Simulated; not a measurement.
**ZrO2 with an O vacancy — gradients around a point defect**

Defect: an O vacancy, neutral cell, 23 atoms; a supercell of ZrO2 (fluorite type, Fm-3m) built from a COD entry, with the ions relaxed around the defect (PBE).

```
CELL_PARAMETERS angstrom
0.00000 5.07000 5.07000
5.07000 0.00000 5.07000
5.07000 5.07000 0.00000
ATOMIC_POSITIONS crystal
Zr 0.00120 0.00120 0.00120
Zr 0.00120 0.00120 0.49640
Zr 0.00120 0.49640 0.00120
Zr 0.00447 0.49851 0.49851
Zr 0.49640 0.00120 0.00120
Zr 0.49851 0.00447 0.49851
Zr 0.49851 0.49851 0.00447
Zr 0.49851 0.49851 0.49851
O 0.12818 0.12818 0.62182
O 0.12818 0.62182 0.12818
O 0.12818 0.62182 0.62182
O 0.62182 0.12818 0.12818
O 0.62182 0.12818 0.62182
O 0.62182 0.62182 0.12818
O 0.62500 0.62500 0.62500
O 0.37500 0.37500 0.37500
O 0.36847 0.36847 0.88153
O 0.36847 0.88153 0.36847
O 0.36847 0.88153 0.88153
O 0.88153 0.36847 0.36847
O 0.88153 0.36847 0.88153
O 0.88153 0.88153 0.36847
O 0.87500 0.87500 0.87500
```

Sites (sets of like atoms) are named by element and the number of their first atom in this list.

The vacancy sits at fractional position (0.1250, 0.1250, 0.1250).

Level of theory: DFT, PBE, plane waves and PAW, scalar-relativistic, collinear spin, 420 eV cutoff, Γ-centred 3×3×3 k-points, Fermi–Dirac smearing 0.01 eV. Start moments as typed (μB): 0.5 0.5 0.5 0 0.5 0 0 0 0 0 0 0 0 0 0 0 0 0 0 0 0 0 0 by atom.

V_zz is the principal component of the electric field gradient with the largest magnitude, η = (V_xx − V_yy)/V_zz and C_Q = eQV_zz/h.

Moments used: Q(91Zr) = -176.0 mb; Q(17O) = -25.58 mb.

(1) What gradients do the nuclei at and around the defect feel?

## Answers

(1) The start moments die out, and the cell ends without spin.

```tsv
site	atoms alike	distance (Å)	to the next image (Å)	V_zz (10²¹ V/m²)	η	C_Q (MHz)
Zr1	4	2.17	5.54	4.02	0.00	-17.1
O17	6	2.47	5.70	1.13	0.69	-0.701
O9	6	3.59	3.59	0.43	0.83	-0.267
Zr4	4	4.20	4.20	-0.12	0.00	0.527
O16	1	4.39	4.39	0.00	–	0
O23	1	4.39	4.39	0.00	–	0
O15	1	5.07	5.07	0.00	–	0
```

In the pure host every site is cubic and has no gradient, so all of these come from the defect and its images.

The defect repeats with the cell of 23 atoms, so it feels its images. O9, Zr4, O16, O23 and O15 lie about as near to a second image as to the first, so V_zz and η there (zeros too) aren't those beside a lone defect. This high-symmetry form of ZrO2 is unstable when cold, to shifts of the oxygen columns, towards the tetragonal form. The symmetry of the cell holds that distortion back, wholly or in part, and it would change the field gradients, the more the larger the distortion. Without spin–orbit coupling (the program notes it for Zr) the gradients can shift by some per cent, and by up to a factor of two as the program warns. With a gap of 0.8 eV on this mesh, small gradients can still move by 0.1 × 10²¹ V/m² or more as the k-mesh gets denser. The cell keeps the host's lattice, and with the defect in it the PBE pressure is 5 GPa.

Cost: the run behind this (23 atoms in its input) took 1.8 min of wall time on one thread of Arm Neoverse V2. Command: `dft run input.yaml --threads 1 --pin off --max-ram 3072MiB --backend cpu --events-out ev --progress --plain --runs-dir out`. The machine was shared, so the time is rough. The program was a development build.
